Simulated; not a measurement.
Input and command of a calculation (plane waves; scalar-relativistic PAW potentials unless the input names others):

```yaml
crystal:
  lattice:
    - [0.02529975, 2.02398, 2.02398]
    - [2.02398, 0.02529975, 2.02398]
    - [2.04927975, 2.04927975, 0.0]
  atoms:
    - { symbol: Al, position: [0.0, 0.0, 0.0] }
basis:
  ecutwfc: 420
kpoints:
  mp_grid: { grid: [20, 20, 20] }
hamiltonian:
  xc: pbesol
  hubbard: { sites: [{ species: Al, l: p, u_eff: -5.0 }] }
scf:
  occupations: { method: gaussian, width: 0.15 }
  max_iter: 75
output:
  forces: true
  eigenvalues: true
  stress: true
```

```bash
dft run input.yaml --threads 1 --pin off --max-ram 2560MiB --backend cpu --events-out ev --progress --plain --runs-dir out
```

Abridged log:
```
Al: projections on atomic orbitals take those of the free atom [Ne] 3s2 3p1, of charge +0.00 (hamiltonian.pseudopotentials.projection_atoms); the dataset's partial waves leave at most 3.3e-8 of an orbital's norm unspanned inside its sphere
Pseudopotentials: kind: paw
Pseudopotential: Al, paw, valence charge 3, recommended cutoff 420 eV (normal)
Functional definition: PBEsol
Crystal: 1 atom, lattice volume = 16.580 Å³
Basis set: ecut = 420 eV, 331 PW (Γ), exchange–correlation on 40×40×40 points (8 copies of the dense FFT grid, shifted against one another)
Bands: 6, of which v1, the nominal top of the filled ones, is band 2 counted from 1 (1 counted from 0)
Symmetry: 8 space group operations
Space group: Immm (ITA 71), of the structure as read, at distance tolerance 2.5e-5 Å
k-points: 1166 of 8000
Initial density: superposition of atomic densities (chi_scale 0.1, normalization cell)
Initial wavefunctions: pseudopotential atomic-orbital guess
Functional: x = pbesol(κ = 0.804, μ = 0.12345679), c = pbesol(β = 0.046)
SCF iter   1: F=—  HF=-528.562686 eV  |F-HF|=—  |Δ(HF+E_count)|=         —  Δρ=2.81e-2  dr2=1.40e-1  ethr=3.10e-3  ⟨swp⟩=4.2  Hψ=57768  notcnv=0
SCF iter   2: F=—  HF=-528.061026 eV  |F-HF|=—  |Δ(HF+E_count)|=   5.02e-1  Δρ=1.22e-2  dr2=2.59e-2  ethr=3.10e-3  ⟨swp⟩=1.0  Hψ=16326  notcnv=0  defer=1
SCF iter   3: F=—  HF=-527.931664 eV  |F-HF|=—  |Δ(HF+E_count)|=   1.29e-1  Δρ=6.64e-4  dr2=7.21e-5  ethr=8.63e-4  ⟨swp⟩=1.7  Hψ=7544  notcnv=0  defer=21
SCF iter   4: F=—  HF=-527.931649 eV  |F-HF|=—  |Δ(HF+E_count)|=   1.45e-5  Δρ=3.24e-5  dr2=1.47e-7  ethr=2.40e-6  ⟨swp⟩=2.0  Hψ=8856  notcnv=0  defer=273
SCF iter   5: F=-527.931648 eV  HF=-527.931648 eV  |F-HF|=2.86e-9  |Δ(HF+E_count)|=   9.48e-7  Δρ=4.20e-6  dr2=2.68e-9  ethr=3.33e-9  ⟨swp⟩=6.1  Hψ=36900  notcnv=0
SCF 1 converged in 5 iterations: F = -527.931648 eV  dr2 = 2.68e-9
SCF converged after 5 iterations
Free energy (F): -527.931648 eV
Harris-Foulkes:  -527.931648 eV  (|F-HF|=2.86e-9)
Internal energy: -527.926998 eV  (E = F + TS)
E sigma→0 (E₀):  -527.929323 eV
Entropy (-TS):   -0.004650 eV (-4.650 meV/atom)
Fermi energy:    7.393763 eV
--- Forces (eV/Å), atoms counted from 1 ---
  atom   1  Al     0.00000000     0.00000000     0.00000000
--- Stress (GPa, compression-positive) ---
       -5.882501      -0.742588       0.000000
       -0.742588      -5.882501       0.000000
        0.000000       0.000000      -6.122487
  P = ⅓ Tr σ = -5.9625 GPa (-59.625 kbar)
Occupation matrices written to <dir>
```

**Question.** What is wrong with this input?

**Answer.** The fault is an enormous or negative U (hamiltonian.hubbard: not typed → {"sites": [{"species": "Al", "l": "p", "u_eff": -5.0}]}, the first being the value of the sound run). Setting it back cures it. The run converged all the same, with an energy at zero smearing 3.4 eV/atom below the reference's (the Hamiltonian itself differs), pressure -5.96 GPa, largest force 0.000 eV/Å, no gap on the mesh, so convergence alone doesn't show that an input is right. A reference run from the same start on usual settings converged with pressure -1.85 GPa, largest force 0.000 eV/Å, no gap on the mesh.

The run took 18 s on 1 thread of Arm Neoverse N1, on a shared host, peak memory 0.42 GiB.